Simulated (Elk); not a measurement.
**HoSi₂ (P6/mmm): Fourier components of the computed spin density**

```
CELL_PARAMETERS angstrom
3.81600 0.00000 0.00000
-1.90800 3.30475 0.00000
0.00000 0.00000 4.10700
ATOMIC_POSITIONS crystal
Ho 0.00000 0.00000 0.00000
Si 0.33333 0.66667 0.50000
Si 0.66667 0.33333 0.50000
```

Geometry: a structure as deposited in COD; nothing is relaxed.

Functional, mesh and filling: PBE, 8×8×6 k mesh, Fermi–Dirac smearing of 0.05 eV. Elk is version 11.2.3 with local patches, all-electron APW+lo. Site moments are integrated in spheres about the atoms. Seed fields start moments on Ho1↑.

Site moments (μB): Ho1 3.44, Si2 -0.03, Si3 -0.03. Cell moment 3.30 μB.

F_M is the Fourier component of the spin density over the cell (no orbital part, no thermal factor), F_c that of the electron density; indices refer to the reciprocal vectors of the cell shown.

```tsv
h k l	equivalent reflections	sin θ/λ (1/Å)	size of F_M (μB/cell)	size of F_c (e/cell)
0 0 0	1	0.000	3.297	95.00
0 0 1	2	0.122	3.251	37.95
1 -1 0	6	0.151	3.055	48.32
0 1 1	12	0.194	?	66.06
0 0 2	2	0.243	2.508	70.62
2 -1 0	6	0.262	2.387	68.78
1 -1 -2	12	0.287	2.206	41.60
-2 1 -1	12	0.289	2.218	33.23
2 -2 0	6	0.303	2.170	40.88
0 -2 -1	12	0.326	1.999	55.10
1 -2 2	12	0.358	?	60.60
0 0 -3	2	0.365	1.768	?
2 -2 -2	12	0.388	1.622	36.34
1 0 3	12	0.395	1.575	50.46
-2 3 0	12	0.400	1.570	35.68
-3 2 1	24	0.418	1.482	48.96
-2 1 3	12	0.450	1.273	26.90
-3 3 0	6	0.454	1.322	53.41
```

Problem. What belongs in the row "0 0 -3", column "size of F_c (e/cell)"?

Solution. 29.83.

Problem. Give the missing entry: row "0 1 1", column "size of F_M (μB/cell)".

Solution. 2.801.

Problem. Fill in "size of F_M (μB/cell)" for the row "1 -2 2".

Solution. 1.791.

Problem. One atom carries nearly all of the moment. What form factor |F_M|/|F_M(000)| does (0 0 2) give?

Solution. 0.76 at sin θ/λ = 0.243 1/Å.

Elk makes no search for lower states. Without U a semilocal functional puts the f levels too near the Fermi level, which can change moments and the order of magnetic states; site and cell moments are spin moments. Spin–orbit coupling is left out although heavy atoms are present. With open f shells a run can end in a state that isn't the lowest. The state reached may lie above the lowest one, so it isn't offered as the ground state. None of this fixes the real material's magnetic order: only patterns that fit the cell were computed, at zero temperature, with a functional that can overstate moments.

Time and hardware: the Elk run behind this (3 atoms in its input) needed 1.9 min of wall time on 2 threads of Arm Neoverse V1. Launch command: `OMP_NUM_THREADS=2 elk`. The host was shared with other jobs.
